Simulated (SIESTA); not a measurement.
ZrBrN under changes of volume

One of the cells (22.422 Å³/atom); the others are scaled copies at fixed shape and fractional positions:

```
Zr Br N
1.0
     3.61974    0.00000    0.00000
     0.00000    4.11929    0.00000
     0.00000    0.00000    9.02239
Zr Br N
2 2 2
Direct
  0.50000 0.00000 0.90199
  0.00000 0.50000 0.09801
  0.50000 0.50000 0.32986
  0.00000 0.00000 0.67014
  0.50000 0.50000 0.96949
  0.00000 0.00000 0.03051
```

The cell is a database's computed one.

```yaml
Program: SIESTA 5.4.2
Functional: LDA
Potentials_or_basis: PseudoDojo 0.4 standard (LDA files)
Basis: DZP (energy shift 0.003 Ry; two zetas on semicore shells)
Grid_cutoff: 800 Ry
Energy_shift: 0.003 Ry
k_mesh: 5 × 5 × 2
Occupations: fermi-dirac, width 0.05 eV
Spin: no spin polarisation
```

```csv
volume (Å³/atom),energy over the lowest point (meV/atom),pressure (GPa),largest force (eV/Å)
21.076,14.01,5.1,0.952
21.525,3.54,2.5,0.683
21.973,0.00,0.1,0.432
22.422,2.67,-2.0,0.199
22.870,10.98,-3.9,0.353
23.319,24.36,-5.6,0.497
23.767,?,?,?
```

**Question.** What does the run at 23.767 Å³/atom give?

**Answer.** Energy over the lowest point 42.35 meV/atom; pressure -7.2 GPa; largest force 0.629 eV/Å.

Worked out: A Birch-Murnaghan fit of order 3 (a polynomial in V^(-2/3)) to the other rows has its minimum at 22.00 Å³/atom with B0 = V·E''(V) = 108 GPa and B' = 4.1 at fixed shape and positions, which overstates the stiffness. It gives 42.30 meV/atom at 23.767 Å³/atom, against the run's 42.35, and -dE/dV = -7.2 GPa, against -7.2.

Energies are extrapolated to zero smearing.

Caveats: the basis of atomic orbitals isn't converged, which shifts pressures, moduli and gaps.

Time and hardware: 7 timed runs behind this (LDA single point; inputs of 6 atoms) took 72 to 83 s of wall time each (median 78 s), on one thread of Intel Xeon 6975P-C (Granite Rapids). Launch command of the longest: `siesta < ZrBrN.fdf > ZrBrN.out 2>&1`. The hosts were shared with other jobs.
